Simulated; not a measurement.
## BN, space group F-43m: a relaxation driven by ASE

Computed with an electronic-structure code through its Python package.

Script `ase_relax_bn.py`:
```python
"""Relax BN with an ASE optimiser on forces."""

import warnings

import dft
from ase import Atoms
from ase.calculators.calculator import Calculator, all_changes
from ase.optimize import BFGSLineSearch
import numpy as np


class PlaneWaves(Calculator):
    implemented_properties = ["energy", "free_energy", "forces"]

    def calculate(self, atoms=None, properties=("energy",), system_changes=all_changes):
        super().calculate(atoms, properties, system_changes)
        bare = self.atoms.copy()
        bare.set_constraint()
        bare.set_momenta(None)
        job = (
            dft.Crystal.from_ase(bare).calculation()
            .functional("r2scan")
            .kpoints(8, 8, 8)
            .occupations(dft.OccupationsMethod.FIXED)
            .accuracy("medium")
            .basis(500)
            .forces()
        )
        report = job.run(threads=1).report
        self.results["energy"] = self.results["free_energy"] = report["lagrangian_ev"]
        self.results["forces"] = np.array(report["forces_ev_ang"])

warnings.simplefilter("ignore")
atoms = Atoms(
    ["B", "N"],
    cell=[[0.0, 1.8075, 1.8075], [1.8075, 0.0, 1.8075], [1.8075, 1.8075, 0.0]],
    scaled_positions=[
        [0.0, 0.0, 0.0],
        [0.25, 0.25, 0.25],
    ],
    pbc=True,
)
atoms.rattle(0.1, seed=87)
atoms.calc = PlaneWaves()
before = atoms.get_potential_energy(), atoms.get_volume()
optimiser = BFGSLineSearch(atoms, logfile=None)


def tell():
    fmax = np.linalg.norm(atoms.get_forces(), axis=1).max()
    print(f"step {optimiser.nsteps:2d}  E = {atoms.get_potential_energy():.5f} eV  fmax = {fmax:.4f}  V = {atoms.get_volume():.3f} A^3")


optimiser.attach(tell)
met = optimiser.run(fmax=0.03, steps=12)
print("threshold met:", bool(met), " energy gained:", round(before[0] - atoms.get_potential_energy(), 5), "eV")
print("cell lengths and angles:", np.round(atoms.cell.cellpar(), 3))
print(np.round(atoms.get_scaled_positions(), 4))
```

`python ase_relax_bn.py` gives:
```text
step  0  E = -543.64169 eV  fmax = 4.0633  V = 11.810 A^3
step  1  E = -543.97743 eV  fmax = 1.1632  V = 11.810 A^3
step  2  E = -544.00446 eV  fmax = 0.2790  V = 11.810 A^3
step  3  E = -544.00564 eV  fmax = 0.1500  V = 11.810 A^3
step  4  E = -544.00605 eV  fmax = 0.0489  V = 11.810 A^3
step  5  E = -544.00610 eV  fmax = 0.0027  V = 11.810 A^3
threshold met: True  energy gained: 0.36442 eV
cell lengths and angles: [ 2.556  2.556  2.556 60.    60.    60.   ]
[[0.0385 0.9866 0.0135]
 [0.2885 0.2366 0.2635]]
```

Reading the output:
- These settings explore the input space; cutoff and mesh may be short of convergence.
- The calculator gives ASE the free energy under both names; ASE's own meaning of energy is the limit of zero smearing.
- The starting cell is as deposited in a crystallographic database; the results hold for this polymorph, which needn't be the stable one.
- The script silences warnings, which a real study should read.
- Hardware and time: 33 s on 1 thread of Arm Neoverse V2 (shared host), peak memory 0.46 GiB.
